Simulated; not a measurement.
Bi2Te2Se:

```
Bi Te Se
1.0
     2.16097    1.24764   10.58557
    -2.16097    1.24764   10.58557
     0.00000   -2.49527   10.58557
Bi Te Se
2 2 1
Direct
  0.39172 0.39172 0.39172
  0.60828 0.60828 0.60828
  0.78040 0.78040 0.78040
  0.21960 0.21960 0.21960
  0.00000 0.00000 0.00000
```

The cell is a database's computed one.

Base run:

- Program: an electronic-structure code
- Functional: LDA
- Potentials or basis: all-electron LAPW, scalar-relativistic
- Cutoff: 191 eV
- Density cutoff: 762 eV
- Basis error allowed: 0.002 eV/atom
- k mesh: 7 × 7 × 7
- Occupations: fermi-dirac, width 0.05 eV
- Spin: no spin polarisation

Its results: band gap on the k mesh 0.37 eV, direct; pressure -2.6 GPa; largest force 0.135 eV/Å.

Question: After a change of settings the same cell gave: band gap on the k mesh 0.52 eV, direct; pressure 4.0 GPa; largest force 0.346 eV/Å. Which change was it?
A. functional from LDA to BLYP
B. functional from LDA to r2SCAN
C. functional from LDA to PBEsol
D. functional from LDA to PBEsol; basis error allowed from 0.002 eV/atom to 0.001 eV/atom

Answer: A.

BLYP binds less tightly than LDA, so the same cell stands under more pressure.

Caveats: spin-orbit coupling is left out, which as a rule narrows the gap of such compounds by several tenths of an eV.

Not every run made on this cell is shown here.

Wall-clock times with 5 atoms in the input: BLYP band structure, 12 s; LDA band structure, 20 s; PBEsol band structure, 21 s; r2SCAN band structure, 32 s; PBEsol single point, 50 s. They ran on 4 threads of various AMD EPYC, Arm Neoverse and Intel Xeon processors. Each time covers all that its run computed. The hosts were shared, so the times are rough. The program was a development build.
